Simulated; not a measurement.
**Calculated ⁸⁵Rb NMR of the central transition for RbAlH8N4**

Cell: a computed structure from the Materials Project (it need not be an observed phase), taken as it stands.

Space group P4/n:1 (No. 85); a = 7.2469, c = 5.2668 Å.

| site | Wyckoff | site symmetry | x | y | z |
| --- | --- | --- | --- | --- | --- |
| Rb | 2c | 4.. | 0.0000 | 0.5000 | 0.2301 |
| Al | 2a | -4.. | 0.5000 | 0.5000 | 0.0000 |
| H5 | 8g | 1 | 0.8183 | 0.9649 | 0.3991 |
| H13 | 8g | 1 | 0.7151 | 0.8276 | 0.1961 |
| N | 8g | 1 | 0.8309 | 0.9031 | 0.2269 |

One atom of each set is listed.

Level of theory: DFT, PBE, plane waves and PAW, scalar-relativistic, 420 eV cutoff, Γ-centred 4×4×5 k-points, Fermi–Dirac smearing 0.02 eV.

⁸⁵Rb has I = 5/2 and Q = 276.0 mb (Pyykkö 2018); at 14.1 T its Larmor frequency is ν₀ = 58.2 MHz. Only the quadrupole interaction is simulated: positions count from each site's isotropic chemical shift, and shift anisotropy, dipolar and J coupling are left out.

Simulated pattern of one Rb site (static powder, Gaussian broadening 40 kHz):

```json
{"offset (kHz)": "-514.9", "height": "6"}
{"offset (kHz)": "-479.1", "height": "79"}
{"offset (kHz)": "-443.4", "height": "100"}
{"offset (kHz)": "-407.6", "height": "65"}
{"offset (kHz)": "-371.8", "height": "51"}
{"offset (kHz)": "-336.1", "height": "45"}
{"offset (kHz)": "-300.3", "height": "41"}
{"offset (kHz)": "-264.6", "height": "38"}
{"offset (kHz)": "-228.8", "height": "36"}
{"offset (kHz)": "-193.0", "height": "35"}
{"offset (kHz)": "-157.3", "height": "34"}
{"offset (kHz)": "-121.5", "height": "33"}
{"offset (kHz)": "-85.7", "height": "33"}
{"offset (kHz)": "-50.0", "height": "32"}
{"offset (kHz)": "-14.2", "height": "31"}
{"offset (kHz)": "21.6", "height": "27"}
{"offset (kHz)": "57.3", "height": "27"}
{"offset (kHz)": "93.1", "height": "29"}
{"offset (kHz)": "128.9", "height": "32"}
{"offset (kHz)": "164.6", "height": "36"}
{"offset (kHz)": "200.4", "height": "45"}
{"offset (kHz)": "236.2", "height": "71"}
{"offset (kHz)": "271.9", "height": "56"}
{"offset (kHz)": "307.7", "height": "4"}
```

Problem. Which |C_Q| and η does the pattern imply?

Solution. The pattern spans 740 kHz before broadening and its centre of gravity is at -142 kHz, which fixes P_Q; the places of the horns and steps fix η. That gives P_Q = 37.1 MHz, |C_Q| = 37.1 MHz and η = 0.00. The sign of C_Q can't be read from the pattern.

An axis of threefold or higher order runs through Rb, so V_zz lies along it and η is zero.

Without spin–orbit coupling (the program notes it for Rb) the gradients can shift by some per cent, and by up to a factor of two, as the program warns.

The run took 30 s of wall time (30 s of CPU time) and 0.71 GiB at its peak, on 1 thread of Intel Xeon Platinum 8259CL CPU @ 2.50GHz (Skylake/Cascade Lake) (x86_64; 48 cores open to the job, memory cap 2.5 GiB, no GPU), a shared host with a load of 0.6 a core.
